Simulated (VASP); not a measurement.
Wanted: the native input for a VASP 6.6.1 run.

```yaml
Task: relaxation of cell and atoms
Functional: PBE
Potentials_or_basis: VASP PAW PBE potentials, release 64 (Ti_sv, O)
Cutoff: 600 eV
k_mesh: 18 × 18 × 10
Occupations: gaussian, width 0.1 eV
Spin: no spin polarisation
Dipole_correction: no
Further_INCAR_settings: ALGO = Fast; EDIFF = 1e-06; IBRION = 2; EDIFFG = -0.01; NSW = 100; ISIF = 3
```

The structure of Ti2O lies in POSCAR:

```
Ti2O
1.0
    2.9540793900      0.0000000000      0.0000000000
   -1.4770396900      2.5583076500      0.0000000000
    0.0000000000      0.0000000000      4.8223385800
Ti O
2 1
Direct
    0.3333333400      0.6666666900      0.7300537800
    0.6666666900      0.3333333400      0.2699462500
    0.0000000000      0.0000000000      0.0000000000
```

The cell comes from a database or a generator and needn't be the stable form of this composition.

The input as run:

INCAR

```
PREC = Accurate
ENCUT = 600
EDIFF = 1E-6
ISMEAR = 0
SIGMA = 0.1
LREAL = False
LASPH = True
NELM = 60
ALGO = Fast
ISIF = 3
LWAVE = False
LCHARG = False
GGA = PE
IBRION = 2
NSW = 100
EDIFFG = -0.01
```

KPOINTS

```
regular mesh
0
Gamma
  18 18 10
```

Potentials or basis: VASP PAW PBE potentials, release 64 (Ti_sv, O).

The run is started by

```console
$ cat potpaw_PBE.64/Ti_sv/POTCAR potpaw_PBE.64/O/POTCAR > POTCAR
$ mpirun -np 1 vasp_std > vasp.out
```

It gave:

```json
{
 "Relaxed volume": "12.31 Å³/atom",
 "Relaxed cell": "a = 2.977 Å, b = 2.977 Å, c = 4.812 Å, α = 90.00°, β = 90.00°, γ = 120.00°",
 "Space group after relaxing (to 0.05 Å)": "P-3m1 (No. 164)",
 "Energy gained by relaxing": "2.3 meV/atom",
 "Ionic steps": "5",
 "Pressure after relaxing": "0.0 GPa",
 "Band gap on the k mesh": "none (metal or under the smearing width)"
}
```

Caveat: semilocal functionals often make such compounds metallic where correlation or magnetic order opens a gap, which also shifts bond lengths.

Run time: 74 min on 1 thread of AMD EPYC 7571 (shared host), peak memory 0.36 GiB.
